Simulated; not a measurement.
Crystal: Ga.

```
CELL_PARAMETERS angstrom
2.26150 -3.83050 0.00000
2.26150 3.83050 0.00000
0.00000 0.00000 4.52400
ATOMIC_POSITIONS crystal
Ga 0.34510 0.65490 0.41900
Ga 0.15490 0.84510 0.91900
Ga 0.65490 0.34510 0.58100
Ga 0.84510 0.15490 0.08100
```

Base run:

| Item | Value |
| --- | --- |
| Program | unnamed code |
| Functional | PBE |
| Potentials or basis | all-electron LAPW, scalar-relativistic |
| Cutoff | 287 eV |
| Density cutoff | 1148 eV |
| Basis error allowed | 0.002 eV/atom |
| k mesh | 7 × 7 × 6 |
| Occupations | fermi-dirac, width 0.05 eV |
| Spin | no spin polarisation |

Its results: pressure 1.9 GPa; largest force 0.104 eV/Å.

Problem. After a change of settings the same cell gave: pressure -3.6 GPa; largest force 0.137 eV/Å. Which change was it?
A. functional from PBE to r2SCAN
B. functional from PBE to PBEsol; potentials or basis from all-electron LAPW, scalar-relativistic to all-electron LAPW, non-relativistic
C. functional from PBE to LDA
D. functional from PBE to PBEsol; potentials or basis from all-electron LAPW, scalar-relativistic to all-electron LAPW, inner shells corrected to Dirac's equation

Solution. C.

LDA binds more tightly than PBE, so the same cell stands under less pressure.

Not every run made on this cell is shown here.

Wall-clock times with 4 atoms in the input: PBEsol single point, 16 s; PBEsol band structure (4 runs), 20 to 39 s each; LDA band structure, 39 s; PBE band structure, 39 s; r2SCAN band structure, 46 s. They ran on 2 threads of various Arm Neoverse and Intel Xeon processors. The times give a sense of scale, and aren't a controlled comparison. The hosts were shared with other jobs. The program was a development build.
